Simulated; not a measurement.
## CaMg2N2 at several levels of theory

One geometry, relaxed with PBE, and single points on it; plane waves with PAW potentials, scalar-relativistic unless the row names spin-orbit coupling. No spin polarisation. Meshes are on the primitive cell of 5 atoms. Gaps are the least over mesh and band path; pressure is positive in compression. Smearing is Gaussian, 0.02 eV.

```cif
data_structure
_symmetry_space_group_name_H-M 'P-3m1'
_symmetry_Int_Tables_number 164
_cell_length_a 3.5550
_cell_length_b 3.5550
_cell_length_c 6.1170
_cell_angle_alpha 90.000
_cell_angle_beta 90.000
_cell_angle_gamma 120.000
_cell_volume 66.95
loop_
_atom_site_label
_atom_site_type_symbol
_atom_site_symmetry_multiplicity
_atom_site_Wyckoff_symbol
_atom_site_fract_x
_atom_site_fract_y
_atom_site_fract_z
_atom_site_occupancy
Ca1 Ca 1 b 0.00000 0.00000 0.50000 1
Mg1 Mg 2 d 0.33333 0.66667 0.85891 1
N1 N 2 d 0.33333 0.66667 0.23425 1
```

| level | cutoff (eV) | k mesh | gap (eV) | pressure (GPa) | rough cost with bands (core-min) |
| --- | --- | --- | --- | --- | --- |
| PBE | 420 | 9×9×6 | 2.02 | 0.0 | 0.8 |

Q: What do r2SCAN, PBEsol give on the same cell?

A:
```
 level cutoff (eV) k mesh gap (eV) pressure (GPa) rough cost with bands (core-min)
r2SCAN          500   9×9×6      2.59            -2.6                               1.1
PBEsol          420   9×9×6      1.96            -2.9                               0.8
```